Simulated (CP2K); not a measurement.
The system is SrC2.

```
CELL_PARAMETERS angstrom
4.46189 0.00000 0.00000
0.66809 4.41158 0.00000
-2.56499 -2.20579 2.90925
ATOMIC_POSITIONS crystal
Sr 0.00000 0.00000 0.00000
C 0.58800 0.58800 0.00000
C 0.41200 0.41200 0.00000
```

Base run:

```yaml
Program: CP2K 2026.2
Functional: PBEsol
Potentials_or_basis: POTENTIAL_UZH Sr GTH-PBE-q10, C GTH-PBE-q4; TZVP-MOLOPT-PBE-GTH basis
Density_cutoff: 8163 eV
k_mesh: 9 × 9 × 9
Occupations: fermi-dirac, width 0.05 eV
Spin: no spin polarisation
```

Its results: band gap on the k mesh 1.83 eV, indirect (least direct gap 2.61 eV); pressure 6.3 GPa; largest force 7.079 eV/Å.

Task: The run is repeated on the same cell with these changes: functional from PBEsol to PBE. What comes out?

Result: Band gap on the k mesh 1.98 eV, indirect (least direct gap 2.74 eV); pressure 7.7 GPa; largest force 6.696 eV/Å.

PBE binds less tightly than PBEsol, so the same cell stands under more pressure.

Caveats: the basis of atomic orbitals isn't converged, which shifts pressures, moduli and gaps; the potentials were made for another functional, which shifts forces and pressure (some runs); forces of over 1 eV/Å show positions far from the minimum, so gaps and moduli don't describe the material at rest (some runs).

A k mesh can miss the band edges.

Wall time of the runs with 3 atoms in the input: PBEsol band structure, 39 s; PBE band structure, 41 s. They ran on one thread of Arm Neoverse V2. Launch command: `OMP_NUM_THREADS=1 cp2k.psmp -i src2_bands.inp -o src2_bands.out`. This isn't a like-for-like benchmark. The hosts were shared with other jobs, which can slow a run.
